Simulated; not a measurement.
**CsB3H3: field gradients at two levels of theory**

Cell: a computed structure from the Materials Project (it need not be an observed phase), ions relaxed with PBE at fixed cell.

Space group Fm-3m (No. 225); a = 9.7296 Å.

| site | Wyckoff | site symmetry | x | y | z |
| --- | --- | --- | --- | --- | --- |
| Cs | 8c | -43m | 0.2500 | 0.2500 | 0.2500 |
| B | 24e | 4m.m | 0.5000 | 0.8743 | 0.5000 |
| H | 24e | 4m.m | 0.5000 | 0.5000 | 0.7499 |

One atom of each set is listed; the run and its k-mesh use a cell of 14 atoms with edges of 6.88, 6.88, 6.88 Å.

First run. Method: Kohn–Sham DFT, PBE, plane waves and PAW, scalar-relativistic, 420 eV cutoff, Γ-centred 6×6×6 k-points, Fermi–Dirac smearing 0.05 eV.

```tsv
site	V_zz (10²¹ V/m²)	η
B	-0.47	0.00
H	1.90	0.00
```

Second run. The same atoms and settings, except that spin–orbit coupling is included (fully relativistic PAW files).

Q: Given the first result, estimate the second.

A: 

| site | V_zz | η | change of V_zz |
| --- | --- | --- | --- |
| B | -0.47 | 0.00 | 0.00 |
| H | 1.90 | 0.00 | 0.00 |

No V_zz moves by more than 0.01. Sites without a gradient aren't listed.

Of two timed runs behind this (inputs of 14 atoms), the shorter took 17 s of wall time and the longer 1.7 min, on one thread of Arm Neoverse V1. Launch command: `dft run input.yaml --threads 1 --pin off --max-ram 2560MiB --backend cpu --events-out ev --progress --plain --runs-dir out`. The hosts were shared with other jobs. The program was a development build.
